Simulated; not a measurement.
# TiO2: further runs on the relaxed cell

This session takes TiO2 and sets out to measure the bulk modulus from energies at several volumes.

Program: an electronic-structure code. Level of theory: DFT r2SCAN, scalar-relativistic, plane waves, PAW. These are calculated values, not measurements.

1 further run of the same task is left out (set aside as unsound or not needed).

**1. The system as given**

Symmetry: I4_1/amd, No. 141, tetragonal system. The conventional cell has a = 3.778 Å, b = 3.778 Å, c = 9.583 Å, α = 90.00°, β = 90.00°, γ = 90.00°. Around Ti (site symmetry -4m2) lie 6 O at 1.93 to 1.99 Å. O (site symmetry 2mm) is surrounded by 3 Ti at 1.93 to 1.99 Å.

As a file:

```cif
data_structure
_symmetry_space_group_name_H-M 'P 1'
_symmetry_Int_Tables_number 1
_cell_length_a 5.4861
_cell_length_b 5.4861
_cell_length_c 5.4861
_cell_angle_alpha 139.720
_cell_angle_beta 139.720
_cell_angle_gamma 58.279
_cell_volume 68.39
loop_
_atom_site_label
_atom_site_type_symbol
_atom_site_fract_x
_atom_site_fract_y
_atom_site_fract_z
_atom_site_occupancy
Ti1 Ti 0.00000 0.00000 0.00000 1
Ti2 Ti 0.75000 0.25000 0.50000 1
O1 O 0.20728 0.20728 0.00000 1
O2 O 0.95728 0.45728 0.50000 1
O3 O 0.54272 0.04272 0.50000 1
O4 O 0.79272 0.79272 0.00000 1
```

It is the result of an earlier relaxation at this level (volume 11.40 Å³/atom; gap on the mesh: 2.57 eV).

**2. Volume × 0.97**

Contents of input.yaml:

```yaml
crystal:
  lattice:
    - [-1.8698794417, 1.8698794417, 4.7433392499]
    - [1.8698794417, -1.8698794417, 4.7433392499]
    - [1.8698794417, 1.8698794417, -4.7433392499]
  atoms:
    - { symbol: Ti, position: [0.0, 0.0, 0.0] }
    - { symbol: Ti, position: [0.75, 0.25, 0.5] }
    - { symbol: O, position: [0.207281407, 0.207281407, 0.0] }
    - { symbol: O, position: [0.957281407, 0.457281407, 0.5] }
    - { symbol: O, position: [0.542718593, 0.042718593, 0.5] }
    - { symbol: O, position: [0.792718593, 0.792718593, 0.0] }
basis:
  ecutwfc: 500
kpoints:
  mp_grid: { grid: [8, 8, 8] }
hamiltonian:
  xc: r2scan
scf:
  occupations: { method: gaussian, width: 0.02 }
output:
  forces: true
  stress: true
  eigenvalues: true
relax:
  adjacent_minimum: "off"
  f_tol: 0.01
  max_steps: 30
  cell: { stress_tol: 0.1, fix: [volume] }
```

The run is started by

```bash
dft run input.yaml --threads 2 --pin off --max-ram 5120MiB --backend cpu --events-out ev --progress --plain --runs-dir out
```

**3. The cell scaled to 1.03 of its volume**

input.yaml: that of step 2 with these lines changed.

```diff
@@ -2,5 +2,5 @@
   lattice:
-    - [-1.8698794417, 1.8698794417, 4.7433392499]
-    - [1.8698794417, -1.8698794417, 4.7433392499]
-    - [1.8698794417, 1.8698794417, -4.7433392499]
+    - [-1.9076649643, 1.9076649643, 4.8391901096]
+    - [1.9076649643, -1.9076649643, 4.8391901096]
+    - [1.9076649643, 1.9076649643, -4.8391901096]
   atoms:
```

**4. Point at V/V0 = 0.94**

Contents of input.yaml:

```yaml
crystal:
  lattice:
    - [-1.8605126203, 1.8605126203, 4.6430384424]
    - [1.8605126203, -1.8605126203, 4.6430384424]
    - [1.8605126203, 1.8605126203, -4.6430384424]
  atoms:
    - { symbol: Ti, position: [0.0, 0.0, 0.0] }
    - { symbol: Ti, position: [0.75, 0.25, 0.5] }
    - { symbol: O, position: [0.2098898594, 0.2098898594, 0.0] }
    - { symbol: O, position: [0.9598898594, 0.4598898594, 0.5] }
    - { symbol: O, position: [0.5401101406, 0.0401101406, 0.5] }
    - { symbol: O, position: [0.7901101406, 0.7901101406, 0.0] }
basis:
  ecutwfc: 500
kpoints:
  mp_grid: { grid: [8, 8, 8] }
hamiltonian:
  xc: r2scan
scf:
  occupations: { method: gaussian, width: 0.02 }
output:
  forces: true
  stress: true
  eigenvalues: true
  write_density: true
  write_potential: true
  elf: true
  volumetric_format: npy
relax:
  adjacent_minimum: "off"
  f_tol: 0.01
  max_steps: 30
  cell: { stress_tol: 0.1, fix: [volume] }
```

**5. The cell scaled to 1.06 of its volume**

Contents of input.yaml:

```yaml
crystal:
  lattice:
    - [-1.9180378731, 1.9180378731, 4.9264170531]
    - [1.9180378731, -1.9180378731, 4.9264170531]
    - [1.9180378731, 1.9180378731, -4.9264170531]
  atoms:
    - { symbol: Ti, position: [0.0, 0.0, 0.0] }
    - { symbol: Ti, position: [0.75, 0.25, 0.5] }
    - { symbol: O, position: [0.2051664915, 0.2051664915, 0.0] }
    - { symbol: O, position: [0.9551664915, 0.4551664915, 0.5] }
    - { symbol: O, position: [0.5448335085, 0.0448335085, 0.5] }
    - { symbol: O, position: [0.7948335085, 0.7948335085, 0.0] }
basis:
  ecutwfc: 500
kpoints:
  mp_grid: { grid: [8, 8, 8] }
hamiltonian:
  xc: r2scan
scf:
  occupations: { method: gaussian, width: 0.02 }
output:
  forces: true
  stress: true
  eigenvalues: true
relax:
  adjacent_minimum: "off"
  f_tol: 0.01
  max_steps: 30
  cell: { stress_tol: 0.1, fix: [volume] }
```

**6. The cell scaled to 0.91 of its volume**

Contents of input.yaml:

```yaml
crystal:
  lattice:
    - [-1.8523283538, 1.8523283538, 4.5346639632]
    - [1.8523283538, -1.8523283538, 4.5346639632]
    - [1.8523283538, 1.8523283538, -4.5346639632]
  atoms:
    - { symbol: Ti, position: [0.0, 0.0, 0.0] }
    - { symbol: Ti, position: [0.75, 0.25, 0.5] }
    - { symbol: O, position: [0.2129951356, 0.2129951356, 0.0] }
    - { symbol: O, position: [0.9629951356, 0.4629951356, 0.5] }
    - { symbol: O, position: [0.5370048644, 0.0370048644, 0.5] }
    - { symbol: O, position: [0.7870048644, 0.7870048644, 0.0] }
basis:
  ecutwfc: 500
kpoints:
  mp_grid: { grid: [8, 8, 8] }
hamiltonian:
  xc: r2scan
scf:
  occupations: { method: gaussian, width: 0.02 }
output:
  forces: true
  stress: true
  eigenvalues: true
relax:
  adjacent_minimum: "off"
  f_tol: 0.01
  max_steps: 30
  cell: { stress_tol: 0.1, fix: [volume] }
```

**7. Volume × 1.10**

Contents of input.yaml:

```yaml
crystal:
  lattice:
    - [-1.9357304718, 1.9357304718, 5.0192933464]
    - [1.9357304718, -1.9357304718, 5.0192933464]
    - [1.9357304718, 1.9357304718, -5.0192933464]
  atoms:
    - { symbol: Ti, position: [0.0, 0.0, 0.0] }
    - { symbol: Ti, position: [0.75, 0.25, 0.5] }
    - { symbol: O, position: [0.2034326264, 0.2034326264, 0.0] }
    - { symbol: O, position: [0.9534326264, 0.4534326264, 0.5] }
    - { symbol: O, position: [0.5465673736, 0.0465673736, 0.5] }
    - { symbol: O, position: [0.7965673736, 0.7965673736, 0.0] }
basis:
  ecutwfc: 500
kpoints:
  mp_grid: { grid: [8, 8, 8] }
hamiltonian:
  xc: r2scan
scf:
  occupations: { method: gaussian, width: 0.02 }
output:
  forces: true
  stress: true
  eigenvalues: true
relax:
  adjacent_minimum: "off"
  f_tol: 0.01
  max_steps: 30
  cell: { stress_tol: 0.1, fix: [volume] }
```

**8. Volume × 0.88**

Contents of input.yaml:

```yaml
crystal:
  lattice:
    - [-1.8466558885, 1.8466558885, 4.4121512128]
    - [1.8466558885, -1.8466558885, 4.4121512128]
    - [1.8466558885, 1.8466558885, -4.4121512128]
  atoms:
    - { symbol: Ti, position: [0.0, 0.0, 0.0] }
    - { symbol: Ti, position: [0.75, 0.25, 0.5] }
    - { symbol: O, position: [0.2168954652, 0.2168954652, 0.0] }
    - { symbol: O, position: [0.9668954652, 0.4668954652, 0.5] }
    - { symbol: O, position: [0.5331045348, 0.0331045348, 0.5] }
    - { symbol: O, position: [0.7831045348, 0.7831045348, 0.0] }
basis:
  ecutwfc: 500
kpoints:
  mp_grid: { grid: [8, 8, 8] }
hamiltonian:
  xc: r2scan
scf:
  occupations: { method: gaussian, width: 0.02 }
output:
  forces: true
  stress: true
  eigenvalues: true
  write_density: true
  write_potential: true
  elf: true
  volumetric_format: npy
relax:
  adjacent_minimum: "off"
  f_tol: 0.01
  max_steps: 30
  cell: { stress_tol: 0.1, fix: [volume] }
```

(Steps that only read results are left out.)

**Question.** What will these runs give? Wanted: equilibrium volume of the fit; bulk modulus.

As calculated:

```
                     quantity          value
equilibrium volume of the fit  11.40 Å³/atom
                 bulk modulus        188 GPa
      its pressure derivative            2.4
```

The fit puts the minimum at 11.40 Å³/atom with B = 188 GPa and B' = 2.4. The gap on the mesh goes from 2.29 eV at the smallest volume to 2.49 eV at the largest, through a peak of 2.57 eV between.

**Sources of the measured values.**

**Q: What are the cell and the bond lengths?**

A: Anatase is tetragonal, space group I4₁/amd, with compiled cell edges a = 3.7842 Å and c = 9.5146 Å [6]. A compiled EXAFS result, taken at the Ti K edge, puts the six nearest oxygens at an average of 1.97 Å from titanium [7]; the shell in fact consists of four shorter and two slightly longer bonds. The handbook density of 3.84 g/cm³ [8] is a little over 1% below what this cell implies for stoichiometric TiO₂. The density therefore suits a rough check only.

**Q: Where does direct optical absorption set in?**

A: Ellipsometry at 20 K on an undoped single crystal shows a sharp peak at 3.79 eV for light polarized perpendicular to c, with an Urbach tail below it, and a broader feature at 4.61 eV [5]. For light polarized along c the peak is at 4.13 eV [5]. The 3.79 and 4.13 eV peaks stay in place in a crystal n-doped to 2 × 10¹⁹ cm⁻³ [5]. The source reports strongly bound excitons in anatase [5], so the 3.79 eV peak is not the direct quasiparticle gap, which lies higher by roughly 0.2 eV. The smallest gap is indirect and lies below the peak.

**Q: Where are the Raman lines?**

A: In a commercial powder with crystallites of about 200 nm, excited at 514.5 nm, the Eg modes are at 143.0 (at 298 K), 197.8 and 638.4 cm⁻¹, and the lower B1g mode is at 394.8 cm⁻¹, all at room temperature and within ±0.6 cm⁻¹ [2]. A single position, 516.1 cm⁻¹, is given for both A1g and the upper B1g mode [2], so it cannot test the splitting between them.

**Q: How do the infrared modes respond to strain?**

A: Single-crystal values quoted from earlier work put the two transverse Eu modes at 262.0 and 435 cm⁻¹, and the A2u mode at 367 cm⁻¹ [9]. Epitaxial films on (110) NdGaO₃, stretched in the plane and compressed along c, have lower Eu frequencies at room temperature. In a 20 nm film strained by 1.67% along a and 1.44% along b, the lower mode is at 242.7 or 244.6 cm⁻¹, depending on polarization, and the upper one at 425.8 or 424.9 cm⁻¹ [9]. In films of 80 and 100 nm, with strains of 0.8% or less, the lower mode lies between 252.8 and 257.3 cm⁻¹ [9]. The source regards the shifts in these two films as equal within error, and argues from the small Eu shifts that a dramatic softening of the A2u mode is unlikely [9].

**Q: What is its thermochemistry at room temperature?**

A: Compiled values give an enthalpy of formation from the elements of −224.6 kcal/mol at 298.15 K [1], a standard entropy of 49.9 J/(mol K) at 298 K [3] and a heat capacity Cp of 55.3 J/(mol K) at 298.15 K [4]. The enthalpy is too coarse a test for the energy difference between anatase and rutile, which is only a few kJ/mol.

Sources

[1] a printed reference work, on thermochemical properties of inorganic elements and compounds
[2] "Contactless Temperature Sensing at the Microscale Based on Titanium Dioxide Raman Thermometry" (2021, doi:10.3390/bios11040102)
[3] a printed reference work, on thermochemistry of titanium hydride, halides, oxides, carbide, nitride
[4] a printed reference work, on heat capacities of inorganic compounds
[5] "Strongly bound excitons in anatase TiO2 single crystals and nanoparticles" (2016, arXiv:1601.01244)
[6] a printed reference work, on octahedral connectivity and titanium dioxide polymorph structures
[7] a printed reference work, on structure of silica sonogels and aerogels
[8] a printed reference work, on physical properties and thermochemistry of common oxides
[9] "No clear evidence of ferroelectric order in tensile-strained anatase-TiO2 thin films grown on (110) NdGaO3 substrates" (2016, arXiv:1602.02571)

Wall times with 6 atoms in the input, where recorded: r2SCAN cell relaxation, 15 s; r2SCAN fixed-volume relaxation (7 runs), 16 s to 1.9 min each. They ran on 2 threads of AMD EPYC 9R45 (Zen 5) or Intel Xeon at 2.5 GHz (Skylake/Cascade Lake). Each time covers all that its run computed. The hosts were shared with other jobs. The program was a development build.
